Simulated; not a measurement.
TiAl₃: ideal shear of a crystal plane

Level of theory: DFT PBEsol, scalar-relativistic, plane waves, PAW. The runs took a 420 eV cutoff, a Γ-centred 12×12×3 mesh and Gaussian smearing (0.15 eV). No spin polarisation. Energies are free energies at this smearing, counted from the undisturbed cell; pressure is positive in compression.

Reference structure (relaxed at this level):

```yaml
crystal:
  lattice:
    - [-3.81555, 0.00000, 0.00000]
    - [0.00000, -3.81555, 0.00000]
    - [0.00000, 0.00000, 17.10799]
  atoms:
    - { symbol: Ti, position: [0.00000, 0.00000, 0.93750] }
    - { symbol: Ti, position: [0.50000, 0.50000, 0.68750] }
    - { symbol: Ti, position: [0.00000, 0.00000, 0.43750] }
    - { symbol: Ti, position: [0.50000, 0.50000, 0.18750] }
    - { symbol: Al, position: [0.00000, 0.00000, 0.18750] }
    - { symbol: Al, position: [0.50000, 0.50000, 0.93750] }
    - { symbol: Al, position: [0.00000, 0.00000, 0.68750] }
    - { symbol: Al, position: [0.50000, 0.50000, 0.43750] }
    - { symbol: Al, position: [0.50000, 0.00000, 0.31250] }
    - { symbol: Al, position: [0.00000, 0.50000, 0.06250] }
    - { symbol: Al, position: [0.50000, 0.00000, 0.81250] }
    - { symbol: Al, position: [0.00000, 0.50000, 0.56250] }
    - { symbol: Al, position: [0.00000, 0.50000, 0.31250] }
    - { symbol: Al, position: [0.50000, 0.00000, 0.06250] }
    - { symbol: Al, position: [0.00000, 0.50000, 0.81250] }
    - { symbol: Al, position: [0.50000, 0.00000, 0.56250] }
```

The cut lies on the cell's a–b face, a (0 0 1) plane (indices in the standard cell, whose axes needn't be the Cartesian ones shown) of area 14.56 Å², between layers 2.14 Å apart. Vector c is tilted by f times 1·a − 1·b (length 5.396 Å) with the atoms' Cartesian places fixed: one unrelaxed fault a cell. The traction is dγ/du, the slope of γ against the slip u in Å. Some rows repeat others by symmetry and weren't run.

| f | γ (mJ/m²) | traction (GPa) |
| --- | --- | --- |
| 0.0000 | 0 | 0.0 |
| 0.0833 | 378 | 15.7 |
| 0.1667 | 1214 | 18.2 |
| 0.2500 | 1691 | 0.5 |
| 0.3333 | 1276 | -16.5 |
| 0.4167 | 498 | -14.9 |
| 0.5000 | 136 | 0.0 |
| 0.5833 | 498 | 14.9 |
| 0.6667 | 1276 | 16.5 |
| 0.7500 | 1691 | -0.5 |
| 0.8333 | 1214 | -18.2 |
| 0.9167 | 378 | -15.7 |

Task: Read off the first barrier and the stress needed to climb it, and compare with Frenkel's sinusoid.

Result: The first sampled maximum lies at f = 0.250, a slip of 1.35 Å, with γ ≈ 1691 mJ/m², which stands in for the unstable fault energy γ_us, and the steepest sampled slope before it is 18.2 GPa. A sinusoid γ = γ_us sin²(πu/λ) with its maximum there has λ = 2.70 Å and a largest slope πγ_us/λ = 19.7 GPa (1 mJ/m² per Å = 0.01 GPa).

Task: Is there a metastable fault on this line?

Result: The samples dip to a local minimum of 136 mJ/m² at f = 0.500. If it survives relaxation and slip across the line, it is a planar fault that lets a dislocation split into partials, more widely the lower its energy (an antiphase boundary, where the slip puts unlike atoms in each other's places).

The cut is rigid; relaxing the faces lowers these energies and usually the stresses.

In a metal these slopes depend on the k mesh and the smearing.

Cost: 7 runs of about 7.5 core-minutes in all, on AMD EPYC 9R45 (Zen 5) (shared hosts).